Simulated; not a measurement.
Start of a relaxation of HfSeS:

```cif
data_structure
_symmetry_space_group_name_H-M 'C222_1'
_symmetry_Int_Tables_number 20
_cell_length_a 5.4594
_cell_length_b 7.2967
_cell_length_c 7.4773
_cell_angle_alpha 90.000
_cell_angle_beta 90.000
_cell_angle_gamma 90.000
_cell_volume 297.86
loop_
_atom_site_label
_atom_site_type_symbol
_atom_site_symmetry_multiplicity
_atom_site_Wyckoff_symbol
_atom_site_fract_x
_atom_site_fract_y
_atom_site_fract_z
_atom_site_occupancy
Hf1 Hf 4 b 0.50000 0.91842 0.75000 1
Se1 Se 4 b 0.50000 0.60729 0.75000 1
S1 S 4 a 0.01761 0.00000 0.50000 1
```

Computed with an electronic-structure code, DFT PBE, scalar-relativistic, plane waves, PAW. Cutoff 420 eV, Gaussian smearing, Γ-centred meshes. Cell and atoms relax first on a coarse mesh and then on a finer one. In between, the cell is made exact in the group found at 0.06 Å. In metals the finer mesh still leaves noise of several meV/atom or more. The steps can't lower the symmetry of their start. No spin polarisation.

A guess keeps its type if space group and coordination stay and the shape of the cell changes little (axis ratios within about 15 %, angles within 6°); the volume may change.

Problem. Will the relaxed cell still be of the starting type?

Solution. It doesn't keep its type. The symmetry goes from C222_1 (No. 20) to Cmcm (No. 63). The volume per atom shrinks by 14.5 %, from 24.8 to 21.2 Å³. The shortest distance goes from 2.03 Å (Se–S) to 2.62 Å (Hf–S and Hf–Se). Counting neighbours within 15 % of an atom's shortest distance, the start has Hf 1, S 2, Se 3 and the end Hf 6, S 4, Se 2. In detail, at the end Hf has 2 Se at 2.62 Å and 4 S at 2.62 Å; Se is surrounded by 2 Hf at 2.62 Å; around S lie 4 Hf at 2.62 Å.

Space group Cmcm (No. 63). a = 3.469 Å, b = 11.512 Å, c = 6.375 Å, α = 90.00°, β = 90.00°, γ = 90.00°
```csv
atom,site,symmetry,x,y,z
Hf,4c,m2m,0.5000,0.0991,0.7500
Se,4c,m2m,0.0000,0.2693,0.7500
S,4a,2/m..,0.0000,0.0000,0.5000
```

The last run used a 12×12×6 mesh (in the run's order of axes) for its 6-atom cell and Gaussian smearing of 0.10 eV. Spin–orbit coupling, which can matter for Hf, is left out. A structure relaxed within its symmetry needn't be a true minimum. Another cell of HfSeS relaxed alike, in P3m1 (a Materials Project cell), lies 0.31 eV/atom lower, so this cell isn't the stable form at this level.

Wall-clock times, where recorded: PBE single point (6 atoms), 11 s; PBE cell relaxation (4 runs, 3 to 6 atoms), 18 s to 6.1 min each. They ran on one thread of Intel Xeon Platinum 8488C (Sapphire Rapids). Launch command: `dft run input.yaml --threads 1 --pin off --max-ram 2560MiB --backend cpu --events-out ev --progress --plain --runs-dir out`. This isn't a like-for-like benchmark. The hosts were shared, and the program was a development build.
